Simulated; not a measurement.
Crystal: Al2O3.

```
CELL_PARAMETERS angstrom
4.43348 -2.86990 0.00000
4.43348 2.86990 0.00000
-2.18855 0.00000 4.65786
ATOMIC_POSITIONS crystal
Al 0.74202 0.92725 0.41896
Al 0.25798 0.07275 0.58104
Al 0.92725 0.74202 0.91896
Al 0.07275 0.25798 0.08104
O 0.39269 0.18062 0.35495
O 0.95736 0.04264 0.25000
O 0.81938 0.60731 0.14505
O 0.60731 0.81938 0.64505
O 0.04264 0.95736 0.75000
O 0.18062 0.39269 0.85495
```

The cell comes from a database or a generator and needn't be the stable form of this composition.

Base run:

| Property | Result |
| --- | --- |
| Program | unnamed code |
| Functional | revPBE |
| Potentials or basis | built-in PAW |
| Cutoff | 420 eV (not typed: the program's choice for these potentials) |
| k mesh | 6 × 6 × 6 |
| Occupations | fermi-dirac, width 0.05 eV |
| Spin | no spin polarisation |

Its results: band gap on the k mesh 4.76 eV, direct; pressure 3.4 GPa; largest force 0.139 eV/Å.

The run is repeated on the same cell with these changes: functional from revPBE to RPBE. What comes out?

Band gap on the k mesh 4.79 eV, direct; pressure 4.2 GPa; largest force 0.176 eV/Å.

Caveats: the PAW data sets come from PBE, with cores solved anew for the run's functional, which leaves a small shift of forces and pressure.

A k mesh can miss the band edges.

Time and hardware: two timed runs behind this (inputs of 10 atoms) needed 18 s of wall time each, on 4 threads of Arm Neoverse V2. Launch command: `dft run input.yaml --threads 4 --pin off --max-ram 11264MiB --backend cpu --events-out ev --progress --plain --runs-dir out`. The hosts were shared, and the program was a development build.
